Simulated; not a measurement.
**Sr2CoWO6: one geometry, two states**

Aim: solve Sr2CoWO6 (a database entry, slightly rescaled) from each of its saved states, at one geometry and mesh, and see which is lowest and how they differ.

The COD entry's cell or inner coordinates are ideal or old and differ from later refinements, so a difference from it is no clean test against experiment.

Computed, not measured: unnamed code, DFT, PBE, with U_eff = 1.38 eV on Co d, U_eff = 3.37 eV on W d, plane waves, PAW.

**1. The system as given**

It takes space group Fm-3m (No. 225, cubic). Conventional cell: a = 8.016 Å, b = 8.016 Å, c = 8.016 Å, α = 90.00°, β = 90.00°, γ = 90.00°. Around W (site symmetry m-3m) lie 6 O at 2.00 Å. Around Sr (site symmetry -43m) lie 12 O at 2.83 Å. O (site symmetry 4mm) is surrounded by 1 W at 2.00 Å and 1 Co at 2.00 Å and 4 Sr at 2.83 Å. Co (site symmetry m-3m) has 6 O at 2.00 Å as nearest neighbours.

Structure file:

```
W Sr O Co
1.0
     0.00000    4.00793    4.00793
     4.00793    0.00000    4.00793
     4.00793    4.00793    0.00000
W Sr O Co
1 2 6 1
Direct
  0.00000 0.00000 0.00000
  0.25000 0.25000 0.25000
  0.75000 0.75000 0.75000
  0.75000 0.25000 0.25000
  0.25000 0.75000 0.25000
  0.25000 0.75000 0.75000
  0.75000 0.25000 0.75000
  0.25000 0.25000 0.75000
  0.75000 0.75000 0.25000
  0.50000 0.50000 0.50000
```

The states: A, no atom with a moment over 0.3 μB (no spin polarisation); B, Co10 up (collinear spin). Each run reads its own saved solution as saved_state.

**2. State A: the run**

input.yaml

```yaml
crystal:
  lattice:
    - [0.0, 4.00793134, 4.00793134]
    - [4.00793134, 0.0, 4.00793134]
    - [4.00793134, 4.00793134, 0.0]
  atoms:
    - { symbol: W, position: [0.0, 0.0, 0.0] }
    - { symbol: Sr, position: [0.25, 0.25, 0.25] }
    - { symbol: Sr, position: [0.75, 0.75, 0.75] }
    - { symbol: O, position: [0.75, 0.25, 0.25] }
    - { symbol: O, position: [0.25, 0.75, 0.25] }
    - { symbol: O, position: [0.25, 0.75, 0.75] }
    - { symbol: O, position: [0.75, 0.25, 0.75] }
    - { symbol: O, position: [0.25, 0.25, 0.75] }
    - { symbol: O, position: [0.75, 0.75, 0.25] }
    - { symbol: Co, position: [0.5, 0.5, 0.5] }
kpoints:
  mp_grid: { grid: [5, 5, 5], shift: [0, 0, 0] }
magnetization:
  spin_polarized: false
scf:
  occupations: { method: gaussian, width: 0.0491 }
  lower_state_search: "off"
  max_iter: 200
hamiltonian:
  pseudopotentials: { kind: paw }
  xc: pbe
  hubbard:
    projectors: all-electron-ortho-atomic
    sites:
      - { species: Co, l: d, u_eff: 1.38 }
      - { species: W, l: d, u_eff: 3.37 }
basis:
  ecutwfc: 420
  fft_grid_basis: typed
output:
  forces: true
  stress: true
  eigenvalues: true
  bader: true
  populations: true
  elf: true
  write_potential: true
  volumetric_format: npy
  dos:
    e_range: [-12, 8]
    de: 0.05
    projected: { site_lists: { Co: [Co], O: [O], Sr: [Sr], W: [W] } }
  write_density: true
checkpoint:
  read: saved_state
```

Started as:

```bash
$ dft run input.yaml --threads 2 --pin off --max-ram 5120MiB --backend cpu --events-out ev --progress --plain --runs-dir out
```

Log, cut to the lines that bear on the results:

```text
Warning: checkpoint.read: basis.xc_grid differs: saved 1, current 2 (points along each axis for each point of the dense box; where the key is left out runs that use forces, runs that use the stress, dielectric runs by a finite field, finite-displacement phonons, runs of [...]
Warning: RAYON_NUM_THREADS=2 ignored (pool sized by the plan → 2); use --threads N
W: projections on atomic orbitals take those of the free atom [Kr 4d10 4f14] 5s2 5p6 5d4 6s2, of charge +0.00 (hamiltonian.pseudopotentials.projection_atoms); the dataset's partial waves leave at most 6.5e-5 of an orbital's norm unspanned inside its sphere
Sr: projections on atomic orbitals take those of the free atom [Ar 3d10] 4s2 4p6 5s2, of charge +0.00 (hamiltonian.pseudopotentials.projection_atoms); the dataset's partial waves leave at most 2.8e-6 of an orbital's norm unspanned inside its sphere
O: projections on atomic orbitals take those of the free atom [He] 2s2 2p4, of charge +0.00 (hamiltonian.pseudopotentials.projection_atoms); the dataset's partial waves leave at most 1.9e-8 of an orbital's norm unspanned inside its sphere
Co: projections on atomic orbitals take those of the free atom [Ne] 3s2 3p6 3d7 4s2, of charge +0.00 (hamiltonian.pseudopotentials.projection_atoms); the dataset's partial waves leave at most 1.4e-6 of an orbital's norm unspanned inside its sphere
[...]
Pseudopotentials: kind: paw
Pseudopotential: W, paw, valence charge 14, recommended cutoff 420 eV (normal), W.paw
Pseudopotential: Sr, paw, valence charge 10, recommended cutoff 420 eV (normal), Sr.paw
[...]
SCF converged after 8 iterations
Free energy (F): -26006.452315 eV
[...]
E sigma→0 (E₀):  -26006.444177 eV
Entropy (-TS):   -0.016276 eV (-1.628 meV/atom)
Fermi energy:    12.189048 eV
[...]
--- Forces (eV/Å), atoms counted from 1 ---
  atom   1  W     -0.00000000     0.00000000     0.00000000
  atom   2  Sr     0.00000000     0.00000000     0.00000000
  atom   3  Sr    -0.00000000    -0.00000000     0.00000000
  atom   4  O     -1.66441738    -0.00000000    -0.00000000
  atom   5  O      0.00000000    -1.66441738    -0.00000000
  atom   6  O      1.66441738     0.00000000     0.00000000
  atom   7  O     -0.00000000     1.66441738    -0.00000000
  atom   8  O     -0.00000000    -0.00000000    -1.66441738
[...]
--- Stress (GPa, compression-positive) ---
      -10.674269       0.000000       0.000000
        0.000000     -10.674269       0.000000
        0.000000       0.000000     -10.674269
  P = ⅓ Tr σ = -10.6743 GPa (-106.743 kbar)
--- Band table (eV; the first three rows and the last of 10) ---
[...]
Occupation matrices written to <dir>
--- Löwdin populations: 10 sites ---
  site symbol       q [e]
     0      W     12.3725
     1     Sr      8.2836
     2     Sr      8.2836
     3      O      6.8932
     4      O      6.8932
     5      O      6.8932
     6      O      6.8932
     7      O      6.8932
     8      O      6.8932
     9     Co     15.9922
  spilling = 0.008151 (of n_electrons = 87.000000)
--- Bader charges: 10 sites ---
  site symbol  charge [e]  shift [e]
     0      W      2.8020     0.0015
     1     Sr      1.6210     0.0000
     2     Sr      1.6210     0.0000
     3      O     -1.2183     0.0004
     4      O     -1.2183     0.0004
     5      O     -1.2183     0.0004
     6      O     -1.2183     0.0004
     7      O     -1.2183     0.0004
     8      O     -1.2183     0.0004
     9     Co      1.2658     0.0009
  estimated error of the sums over rays = 7.2e-4 e
```

Wall time 38 s (2 threads of Intel Xeon Platinum 8488C (Sapphire Rapids), shared host); peak memory 0.56 GiB.

**3. What state A looks like**

States per cell by energy window, from dos.tsv and pdos.tsv (tetrahedra; eV from the Fermi level):

```tsv
from	to	total	Co d	O p	W d
-8.0	-7.0	5.82	0.29	4.02	0.93
-7.0	-6.0	6.55	0.26	4.33	1.60
-6.0	-5.0	6.91	0.79	5.61	0.19
-5.0	-4.0	5.93	0.52	4.93	0.17
-4.0	-3.0	9.26	0.27	8.60	0.10
-3.0	-2.0	1.76	0.42	1.25	0.07
-2.0	-1.0	5.46	4.16	1.08	0.15
-1.0	0.0	0.65	0.48	0.06	0.06
0.0	1.0	9.35	2.58	2.51	3.66
1.0	2.0	0.00	0.00	0.00	0.00
2.0	3.0	0.01	0.00	0.00	0.00
```

By element, from the tables in the log (a charge is positive for electrons lost): Löwdin charges also hold the electrons that the projection spills.

```tsv
element	atoms	Bader charge (e)	Bader volume (Å³)	Löwdin charge (e)
W	1	+2.80	9.8	+1.63
Sr	2	+1.62	16.6	+1.72
O	6	-1.22	12.9	-0.89
Co	1	+1.27	8.5	+1.01
```

The Löwdin projection spills 0.8 % of the electrons and depends on the orbitals chosen; where it disagrees with Bader's partition, neither is an observable.

Occupation eigenvalues of the Hubbard shells:

```tsv
atom	shell	spin	eigenvalues
W1	d	each	0.39 0.39 0.39 0.39 0.39
Co10	d	each	0.43 0.43 0.96 0.96 0.96
```

**4. State B: the run**

input.yaml: that of step 2 with these lines changed.

```diff
@@ -5,4 +5,5 @@
     - [4.00793134, 4.00793134, 0.0]
+  symmetry: { detect: false, time_reversal: true }
   atoms:
-    - { symbol: W, position: [0.0, 0.0, 0.0] }
+    - { symbol: W, position: [0.0, 0.0, 0.0], spin: 1.0 }
     - { symbol: Sr, position: [0.25, 0.25, 0.25] }
@@ -15,7 +16,18 @@
     - { symbol: O, position: [0.75, 0.75, 0.25] }
-    - { symbol: Co, position: [0.5, 0.5, 0.5] }
+    - { symbol: Co, position: [0.5, 0.5, 0.5], spin: 3.0 }
 kpoints:
   mp_grid: { grid: [5, 5, 5], shift: [0, 0, 0] }
+  band_path:
+    path:
+      - [0.0, 0.0, 0.0]
+      - [0.5, 0.0, 0.5]
+      - [0.625, 0.25, 0.625]
+      - [0.375, 0.375, 0.75]
+      - [0.0, 0.0, 0.0]
+      - [0.5, 0.5, 0.5]
+      - [0.5, 0.25, 0.75]
+      - [0.5, 0.0, 0.5]
+    npoints: 10
 magnetization:
-  spin_polarized: false
+  spin_polarized: true
 scf:
@@ -29,5 +41,3 @@
     projectors: all-electron-ortho-atomic
-    sites:
-      - { species: Co, l: d, u_eff: 1.38 }
-      - { species: W, l: d, u_eff: 3.37 }
+    sites: [{ l: d, u_eff: 3.37, site: 0 }, { l: d, u_eff: 1.38, site: 9 }]
 basis:
```

Started as:

```bash
$ dft run input.yaml --threads 2 --pin off --max-ram 5120MiB --backend cpu --events-out ev --progress --plain --runs-dir out
```

Log, cut to the lines that bear on the results:

```text
Warning: checkpoint.read: basis.xc_grid differs: saved 1, current 2 (points along each axis for each point of the dense box; where the key is left out runs that use forces, runs that use the stress, dielectric runs by a finite field, finite-displacement phonons, runs of [...]
Warning: RAYON_NUM_THREADS=2 ignored (pool sized by the plan → 2); use --threads N
W: projections on atomic orbitals take those of the free atom [Kr 4d10 4f14] 5s2 5p6 5d4 6s2, of charge +0.00 (hamiltonian.pseudopotentials.projection_atoms); the dataset's partial waves leave at most 6.5e-5 of an orbital's norm unspanned inside its sphere
Sr: projections on atomic orbitals take those of the free atom [Ar 3d10] 4s2 4p6 5s2, of charge +0.00 (hamiltonian.pseudopotentials.projection_atoms); the dataset's partial waves leave at most 2.8e-6 of an orbital's norm unspanned inside its sphere
[...]
  P = ⅓ Tr σ = -6.1547 GPa (-61.547 kbar)
--- Band table (eV; the first three rows and the last of 126) ---
[...]
Occupation matrices written to <dir>
--- Löwdin populations: 10 sites ---
  site symbol       q [e]    m [muB]
     0      W     12.3335    -0.0502
     1     Sr      8.2876    -0.0007
     2     Sr      8.2876    -0.0007
     3      O      6.9333     0.0761
     4      O      6.9333     0.0761
     5      O      6.9333     0.0761
     6      O      6.9333     0.0761
     7      O      6.9333     0.0761
     8      O      6.9333     0.0761
     9     Co     15.7568     2.5908
  spilling = 0.008447 (of n_electrons = 87.000000)
--- Bader charges: 10 sites ---
  site symbol  charge [e]  shift [e]    m [muB]
     0      W      2.8487     0.0016    -0.0206
     1     Sr      1.6180     0.0000    -0.0027
     2     Sr      1.6180     0.0000    -0.0027
     3      O     -1.2504     0.0003     0.0626
     4      O     -1.2504     0.0003     0.0626
     5      O     -1.2504     0.0003     0.0626
     6      O     -1.2504     0.0003     0.0626
     7      O     -1.2504     0.0003     0.0626
     8      O     -1.2504     0.0003     0.0626
     9     Co      1.4176     0.0004     2.6502
  estimated error of the sums over rays = 7.7e-4 e
```

It took 2.1 min on 2 threads of Intel Xeon Platinum 8488C (Sapphire Rapids), shared host; peak memory 1.4 GiB.

**5. State B: levels and charges**

States per cell by energy window, from dos.tsv and pdos.tsv (tetrahedra; eV from the Fermi level):

```tsv
from	to	total	up	down	Co d	O p	W d
-8.0	-7.0	0.51	0.47	0.03	0.02	0.34	0.06
-7.0	-6.0	4.34	2.71	1.64	0.47	2.85	0.60
-6.0	-5.0	8.30	4.11	4.19	0.82	5.31	1.69
-5.0	-4.0	6.75	3.48	3.28	0.99	5.05	0.40
-4.0	-3.0	5.74	2.71	3.03	0.64	4.59	0.19
-3.0	-2.0	9.65	4.83	4.82	0.75	8.44	0.12
-2.0	-1.0	4.40	3.39	1.01	1.42	2.78	0.07
-1.0	0.0	3.30	1.30	1.99	2.08	0.96	0.15
0.0	1.0	0.44	0.00	0.44	0.22	0.07	0.13
1.0	2.0	6.48	3.00	3.48	0.78	1.90	3.42
2.0	3.0	1.87	0.00	1.87	1.37	0.20	0.15
3.0	4.0	0.23	0.01	0.22	0.16	0.04	0.01
4.0	5.0	1.71	1.02	0.69	0.00	0.11	0.25
```

Gathered by element (positive charge: electrons given up): Löwdin charges also hold the electrons that the projection spills.

```tsv
element	atoms	Bader charge (e)	Bader volume (Å³)	Löwdin charge (e)	Bader moment, size (μB)
W	1	+2.85	9.7	+1.67	0.02
Sr	2	+1.62	16.6	+1.71	0.00
O	6	-1.25	13.0	-0.93	0.06
Co	1	+1.42	8.1	+1.25	2.65
```

Löwdin charges rest on a small set of atomic orbitals that misses 0.8 % of the electrons, so they need not add up to the cell's charge and can differ from Bader's even in sign.

Eigenvalues of the corrected shells' occupation matrices:

```tsv
atom	shell	spin	eigenvalues
W1	d	up	0.36 0.36 0.36 0.40 0.40
W1	d	down	0.37 0.37 0.38 0.41 0.41
Co10	d	up	0.98 0.98 0.99 0.99 0.99
Co10	d	down	0.10 0.18 0.18 0.93 0.93
```

The main site moments: Co10 up.

**6. Comparison**

```tsv
state	free energy (meV/atom)	largest site moment (μB)	size of the net moment (μB/cell)	gap (eV)	pressure (GPa)	largest force (eV/Å)	SCF cycles
A	81.0	–	–	metal	-10.7	1.66	8
B	0.0	2.52	3.00	half-metal	-6.2	2.50	12
```

**Reading.** State B wins by 81.0 meV per atom over A. They differ in kind: A is a metal, B is a half-metal. Spin-orbit coupling, left out here, can change that for 5d elements. On this mesh and smearing a half-metal can't be told from a magnetic semiconductor with a tiny gap. The atoms are far from rest (forces to 2.5 eV/Å), so order and character hold for this geometry alone. At the same volume their pressures differ by 4.5 GPa, the state with the larger moments having the higher pressure, so it wants the larger volume. Not all runs allow spin: where it is off, the gap in energy is mostly the cost of forbidding moments, not two ends of one search.

Limits of this run: an odd count of electrons without spin polarisation forces a partly filled band.
